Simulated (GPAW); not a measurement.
The system is HfN.

```
Hf N
1.0
     0.00000    2.45482    2.45482
     2.45482    0.00000    2.45482
     2.45482    2.45482    0.00000
Hf N
1 1
Direct
  0.00000 0.00000 0.00000
  0.25000 0.25000 0.25000
```

The cell comes from a database or a generator and needn't be the stable form of this composition.

| Item | Value |
| --- | --- |
| Program | GPAW 26.7.0 |
| Task | relaxation of cell and atoms |
| Functional | PBEsol |
| Dispersion | D4 |
| Potentials or basis | PAW data sets generated in the run's folder for this functional |
| Cutoff | 800 eV |
| Basis | pw |
| k mesh | 9 × 9 × 9 |
| Occupations | fermi-dirac, width 0.05 eV |
| Spin | no spin polarisation |

At the start: pressure -5.9 GPa; volume 14.79 Å³/atom.

Where does the relaxation end?

Over 3 steps the energy falls by 7.1 meV/atom and the volume is 14.34 Å³/atom (-3.0 %); space group F-43m (No. 216, to 0.05 Å).

The path:
```csv
step,energy change (eV),largest force (eV/Å),pressure (GPa),volume (Å³)
1,0.0000,0.0000,-5.93,29.59
2,-0.0095,0.0000,-3.72,29.24
3,-0.0143,0.0000,0.12,28.69
```

Final structure:
```
CELL_PARAMETERS angstrom
0.00000 2.42971 2.42971
2.42971 0.00000 2.42971
2.42971 2.42971 0.00000
ATOMIC_POSITIONS crystal
Hf 0.00000 0.00000 0.00000
N 0.25000 0.25000 0.25000
```

Caveat: the real-space grid changes only in steps as the cell moves; pairwise dispersion overbinds metals, which lowers pressure and volume.

The PBEsol+D4 cell relaxation behind this (2 atoms in its input) needed 59 s (wall time) on one thread of AMD EPYC 9R45 (Zen 5). The host was shared with other jobs.
